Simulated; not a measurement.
# Ge16Te15Se: the cost of one run

Program: an electronic-structure code. Level of theory: DFT PBE, scalar-relativistic, plane waves, PAW. These are calculated values, not measurements.

**1. The starting structure**

The structure is trigonal, space group R3m (No. 160). The conventional cell has a = 4.226 Å, b = 4.226 Å, c = 10.920 Å, α = 90.00°, β = 90.00°, γ = 120.00°. Around Ge (site symmetry 3m) lie 6 Te at 2.85 to 3.26 Å. Te (site symmetry 3m) is surrounded by 6 Ge at 2.85 to 3.26 Å.

As a file:

```cif
data_structure
_symmetry_space_group_name_H-M 'R3m:H'
_symmetry_Int_Tables_number 160
_cell_length_a 4.2265
_cell_length_b 4.2265
_cell_length_c 10.9195
_cell_angle_alpha 90.000
_cell_angle_beta 90.000
_cell_angle_gamma 120.000
_cell_volume 168.93
loop_
_atom_site_label
_atom_site_type_symbol
_atom_site_symmetry_multiplicity
_atom_site_Wyckoff_symbol
_atom_site_fract_x
_atom_site_fract_y
_atom_site_fract_z
_atom_site_occupancy
Ge1 Ge 3 a 0.00000 0.00000 0.00520 1
Te1 Te 3 a 0.33333 0.66667 0.14046 1
```

It goes back to an entry of the Materials Project.

This cell was relaxed beforehand with the same method: volume 28.15 Å³/atom, gap on the mesh 0.63 eV.

The perfect supercell (rows -1 3 -1; -1 -1 3; 3 -1 -1 in vectors of this cell) was computed beforehand with the same settings: E(σ→0) = -180402.0806 eV for 32 atoms, gap 1.38 eV on its own mesh.

**2. Making the defect**

The atom at (0.776, 0.276, 0.526) of the supercell is replaced. The other atoms start on their ideal sites. Its neighbours are 3 Ge at 2.85 Å, 3 Ge at 3.26 Å.

**3. Relaxing the defect**

input.yaml reads:

```yaml
crystal:
  lattice:
    - [-8.4529877563, 4.8803347566, 3.6398421669]
    - [0.0, -9.7606695132, 3.6398421669]
    - [8.4529877563, 4.8803347566, 3.6398421669]
  atoms:
    - { symbol: Ge, position: [0.2447970139, 0.7447970139, 0.9947970139] }
    - { symbol: Ge, position: [0.4947970139, 0.4947970139, 0.9947970139] }
    - { symbol: Ge, position: [0.7447970139, 0.2447970139, 0.9947970139] }
    - { symbol: Ge, position: [0.9947970139, 0.7447970139, 0.2447970139] }
    - { symbol: Ge, position: [0.9947970139, 0.9947970139, 0.9947970139] }
    - { symbol: Ge, position: [0.2447970139, 0.4947970139, 0.2447970139] }
    - { symbol: Ge, position: [0.4947970139, 0.2447970139, 0.2447970139] }
    - { symbol: Ge, position: [0.7447970139, 0.7447970139, 0.4947970139] }
    - { symbol: Ge, position: [0.7447970139, 0.9947970139, 0.2447970139] }
    - { symbol: Ge, position: [0.9947970139, 0.4947970139, 0.4947970139] }
    - { symbol: Ge, position: [0.2447970139, 0.2447970139, 0.4947970139] }
    - { symbol: Ge, position: [0.4947970139, 0.7447970139, 0.7447970139] }
    - { symbol: Ge, position: [0.4947970139, 0.9947970139, 0.4947970139] }
    - { symbol: Ge, position: [0.7447970139, 0.4947970139, 0.7447970139] }
    - { symbol: Ge, position: [0.9947970139, 0.2447970139, 0.7447970139] }
    - { symbol: Ge, position: [0.2447970139, 0.9947970139, 0.7447970139] }
    - { symbol: Se, position: [0.7762029861, 0.2762029861, 0.5262029861] }
    - { symbol: Te, position: [0.0262029861, 0.0262029861, 0.5262029861] }
    - { symbol: Te, position: [0.2762029861, 0.7762029861, 0.5262029861] }
    - { symbol: Te, position: [0.5262029861, 0.2762029861, 0.7762029861] }
    - { symbol: Te, position: [0.5262029861, 0.5262029861, 0.5262029861] }
    - { symbol: Te, position: [0.7762029861, 0.0262029861, 0.7762029861] }
    - { symbol: Te, position: [0.0262029861, 0.7762029861, 0.7762029861] }
    - { symbol: Te, position: [0.2762029861, 0.2762029861, 0.0262029861] }
    - { symbol: Te, position: [0.2762029861, 0.5262029861, 0.7762029861] }
    - { symbol: Te, position: [0.5262029861, 0.0262029861, 0.0262029861] }
    - { symbol: Te, position: [0.7762029861, 0.7762029861, 0.0262029861] }
    - { symbol: Te, position: [0.0262029861, 0.2762029861, 0.2762029861] }
    - { symbol: Te, position: [0.0262029861, 0.5262029861, 0.0262029861] }
    - { symbol: Te, position: [0.2762029861, 0.0262029861, 0.2762029861] }
    - { symbol: Te, position: [0.5262029861, 0.7762029861, 0.2762029861] }
    - { symbol: Te, position: [0.7762029861, 0.5262029861, 0.2762029861] }
  host:
    lattice:
      - [2.1132469391, 1.2200836891, 3.6398421669]
      - [-2.1132469391, 1.2200836891, 3.6398421669]
      - [0.0, -2.4401673783, 3.6398421669]
    atoms:
      - { symbol: Ge, position: [0.9947970139, 0.9947970139, 0.9947970139] }
      - { symbol: Te, position: [0.5262029861, 0.5262029861, 0.5262029861] }
basis:
  ecutwfc: 420
  xc_grid: 2
kpoints:
  mp_grid: { grid: [2, 2, 2], shift: [0.5, 0.5, 0.5] }
hamiltonian:
  xc: pbe
scf:
  occupations: { method: gaussian, width: 0.01 }
output:
  forces: true
  stress: false
  eigenvalues: true
  charged_corrections: { defect_position: [0.77620299, 0.27620299, 0.52620299] }
relax:
  adjacent_minimum: "off"
  f_tol: 0.025
  max_steps: 45
```

On the command line:

```
$ dft run input.yaml --threads 4 --pin off --max-ram 10240MiB --backend cpu --events-out ev --progress --plain --runs-dir out
```

**Question.** How long does this run take on 4 threads of Arm Neoverse V1, shared host, and how much memory does it need?

About 2.4 min, with a peak of 2.7 GiB.
